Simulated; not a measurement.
# Several inputs for ZnS with oxygen replacing S

Cell: a supercell of ZnS (space group P6_3mc) built from a structure deposited in the COD (the entry's cell lengths or inner coordinates differ somewhat from later room-temperature determinations), with all atoms left at the host's positions.

Space group P3m1 (No. 156); a = 7.6240, c = 18.6900 Å, γ = 120.00°.

```
site  Wyckoff  site symmetry       x       y       z
 Zn1       3d            .m.  0.6667  0.8333  0.0000
 Zn2       1c            3m.  0.6667  0.3333  0.0000
 Zn5       3d            .m.  0.6667  0.8333  0.5000
 Zn6       1c            3m.  0.6667  0.3333  0.5000
 Zn9       3d            .m.  0.8333  0.1667  0.1667
Zn12       1b            3m.  0.3333  0.6667  0.1667
Zn13       1a            3m.  0.0000  0.0000  0.6667
Zn14       3d            .m.  0.0000  0.5000  0.6667
Zn17       1a            3m.  0.0000  0.0000  0.3333
Zn18       3d            .m.  0.0000  0.5000  0.3333
Zn21       3d            .m.  0.8333  0.1667  0.8333
Zn24       1b            3m.  0.3333  0.6667  0.8333
 S25       3d            .m.  0.6667  0.8333  0.1250
 S26       1c            3m.  0.6667  0.3333  0.1250
 S29       3d            .m.  0.6667  0.8333  0.6250
 S30       1c            3m.  0.6667  0.3333  0.6250
 S33       3d            .m.  0.8333  0.1667  0.2917
 S36       1b            3m.  0.3333  0.6667  0.2917
 S37       1a            3m.  0.0000  0.0000  0.7917
 S38       3d            .m.  0.0000  0.5000  0.7917
   O       1a            3m.  0.0000  0.0000  0.4583
 S42       3d            .m.  0.0000  0.5000  0.4583
 S45       3d            .m.  0.8333  0.1667  0.9583
 S48       1b            3m.  0.3333  0.6667  0.9583
```

One atom of each set is listed.

Reference run. The numbers come from a DFT calculation (PBE, plane waves and PAW, scalar-relativistic, 420 eV cutoff, Γ-centred 3×3×1 k-points, Fermi–Dirac smearing 0.01 eV).

It gives V_zz (10²¹ V/m²) Zn17 3.38 (η 0.00), S42 0.86 (η 0.16), among others. Each of these runs changes the input as listed (caps on SCF iterations aside):

A. hamiltonian.xc: pbe → pbesol; scf.initial_density.chi_scale: not typed → 0.0
B. scf.occupations: {method: fermi_dirac, width: 0.01} → {method: fixed}

(1) Which of these changes matter for the gradients?

## Answers

(1) 

| run | Zn17 V_zz (η) | S42 V_zz (η) | largest change of a gradient tensor, all atoms | note |
| --- | --- | --- | --- | --- |
| A | 3.35 (0.00) | 0.85 (0.16) | 0.03 | converged; another functional |
| B | 3.38 (0.00) | 0.86 (0.16) | 0.00 | converged |

Run A moves them most, on Zn17 (V_zz from 3.38 to 3.35). Run B holds fixed occupations, which suit only a cell with a gap, which doesn't reach the result here.

In run A the shift comes from hamiltonian.xc: the other keys steer the path to self-consistency or leave the density as it is.

On the reference run: The defect repeats with the cell of 48 atoms, so it feels its images: sites between two images don't show the values beside a lone defect, and zeros or small values of η there can come from the images' arrangement. S and Zn carry a gradient in the pure host already, so the values there aren't the defect's effect alone. The neighbours have not yet relaxed around the defect (largest force 1.4 eV/Å), so a real crystal will differ.

Time and hardware: 3 timed runs behind this (inputs of 48 atoms) needed 46 to 59 s of wall time each, on 4 threads of Arm Neoverse V1. Launch command: `dft run input.yaml --threads 4 --pin off --max-ram 8192MiB --backend cpu --events-out ev --progress --plain --runs-dir out`. The machines were shared with other jobs. The program was a development build.
